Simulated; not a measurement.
A first try at a check of PAW against all-electron LAPW of TiS2, space group P-3m1, using the program through its Python package.

The script reads `tis2.cif`:
```cif
data_TiS2
_cell_length_a 3.412000
_cell_length_b 3.412000
_cell_length_c 5.695000
_cell_angle_alpha 90.00000
_cell_angle_beta 90.00000
_cell_angle_gamma 120.00000
_symmetry_space_group_name_H-M 'P 1'
_symmetry_Int_Tables_number 1
loop_
_symmetry_equiv_pos_as_xyz
'x, y, z'
loop_
_atom_site_label
_atom_site_type_symbol
_atom_site_fract_x
_atom_site_fract_y
_atom_site_fract_z
Ti1 Ti    0.000000    0.000000    0.000000
S2 S    0.333333    0.666667    0.250000
S3 S    0.666667    0.333333    0.750000
```

Script `run_paw_lapw.py`:
```python
# -*- coding: utf-8 -*-
"""PAW against all-electron LAPW for TiS2."""

import dft as az
from ase.io import read
import numpy as np
from tabulate import tabulate

XC = "LDA"
KGRID = (4, 4, 2)
FILLING = "fixed"


def count_gap(report):
    # lowest empty less highest filled band, counting bands; zero where they overlap
    return max(report.get("gap_by_band_count_ev") or 0.0, 0.0)


def main():
    atoms = read("tis2.cif")
    xtal = az.Crystal.from_ase(atoms)

    model = xtal.calculation()
    model = model.functional(XC).kpoints(*KGRID, center="gamma")
    model = model.occupations(FILLING).stress()
    model = model.forces()
    model = model.band_table()
    variants = {
        "PAW": model.pseudopotentials("paw"),
        "LAPW": model.pseudopotentials("all_electron", lapw=True),
    }
    # totals differ by the cores that each treatment holds, so compare what does not depend on them
    rows = []
    for label, variant in variants.items():
        summary = variant.run(threads=1, backend="cpu").report
        levels = np.array(summary["eigenvalues_ev"][0]) - summary["fermi_energy_ev"]
        print(label, "levels at the first k-point near E_F:", np.round(levels[np.abs(levels) < 5], 3))
        rows.append((label, summary["n_electrons"], np.trace(summary["stress_gpa"]) / 3, float(np.abs(summary["forces_ev_ang"]).max()), count_gap(summary)))
    print(tabulate(rows, headers=["treatment", "electrons in bands", "P GPa", "max force component eV/A", "gap by band count eV"], floatfmt=".4f", tablefmt="pipe"))


if __name__ == "__main__":
    main()
```

```console
$ python run_paw_lapw.py
DeckWarning: the atoms were moved onto the symmetric positions of the space group found under crystal.symmetry.tolerance 1.0e-5 (fractional; no operation is sought that the atoms, as they stand in a [...]
DeckWarning: basis.ecutwfc = 420 eV, auto-derived from the records' recommended cutoffs: set by Ti (normal level)
RunWarning: iter 1: σ=0 fill of 12 bands saw a band overlap (occupied 7.7225 eV > unoccupied 7.4301 eV) — on an unconverged iterate often a transient of an unconverged empty band; one that stands at [...]
RunWarning: the bands overlap at the fill by count (12 filled at each k-point of a channel): the highest filled level, 7.707457 eV at k-index 0, stands 0.3447 eV over the lowest empty one, 7.362779 [...]
PAW levels at the first k-point near E_F: [-2.915 -2.915 -0.107 -0.     0.     0.194  0.194  0.585  3.275]
LAPW levels at the first k-point near E_F: [-2.915 -2.915 -0.108 -0.     0.     0.195  0.195  0.586  3.276]
| treatment   |   electrons in bands |   P GPa |   max force component eV/A |   gap by band count eV |
|:------------|---------------------:|--------:|---------------------------:|-----------------------:|
| PAW         |              24.0000 | -5.2190 |                     0.5614 |                 0.0000 |
| LAPW        |              40.0000 | -5.1931 |                     0.5589 |                 0.0000 |
```
(Warnings from the package without file and line, shortened, repeats left out.)

No error stopped it. What is wrong with the input all the same?

The fault: fixed occupations, though the bands overlap at this level of theory. The change:

```diff
--- before
+++ after
@@ -10,3 +10,4 @@
 KGRID = (4, 4, 2)
-FILLING = "fixed"
+FILLING = "fermi_dirac"
+SIGMA = 0.1
 
@@ -24,3 +25,3 @@
     model = model.functional(XC).kpoints(*KGRID, center="gamma")
-    model = model.occupations(FILLING).stress()
+    model = model.occupations(FILLING, width=SIGMA).stress()
     model = model.forces()
```

The mended script runs so:

Running `python run_paw_lapw.py` prints:
```text
DeckWarning: the atoms were moved onto the symmetric positions of the space group found under crystal.symmetry.tolerance 1.0e-5 (fractional; no operation is sought that the atoms, as they stand in a round, miss by more than twice it, and no atom is moved by as much as it), and the run uses the moved positions. Before [...]
DeckWarning: basis.ecutwfc = 420 eV, auto-derived from the records' recommended cutoffs: set by Ti (normal level)
PAW levels at the first k-point near E_F: [-2.734 -2.734  0.016  0.112  0.112  0.475  0.475  0.864  3.481]
LAPW levels at the first k-point near E_F: [-2.734 -2.734  0.016  0.112  0.112  0.476  0.476  0.865  3.482]
| treatment   |   electrons in bands |   P GPa |   max force component eV/A |   gap by band count eV |
|:------------|---------------------:|--------:|---------------------------:|-----------------------:|
| PAW         |              24.0000 | -6.0327 |                     0.3554 |                 0.0000 |
| LAPW        |              40.0000 | -6.0051 |                     0.3528 |                 0.0000 |
```
(Warnings from the package without file and line, shortened.)

Notes:
- These settings explore the input space; cutoff and mesh may be short of convergence.
- Spin is left out of this run.
- The computed bands are complete only to about 2.7 eV above the Fermi level.
- For a metal this mesh is far too coarse, so the numbers only illustrate the procedure.
- A gap by band count of zero or less means overlapping bands, a metal.
- At these settings the cell as given stands under about -6 GPa, so it isn't at this functional's equilibrium volume.
- The structure is a deposited one; some such entries were measured under pressure or heat, so a shift against it needn't be the functional's error alone.
- Levels are Kohn-Sham eigenvalues on this mesh.
- Pressure is positive in compression; the treatments may keep other shells as core, so totals and counts of electrons can differ.
- Hardware and time: 6 s on 1 thread of Arm Neoverse V2 (shared host), peak memory 0.47 GiB.
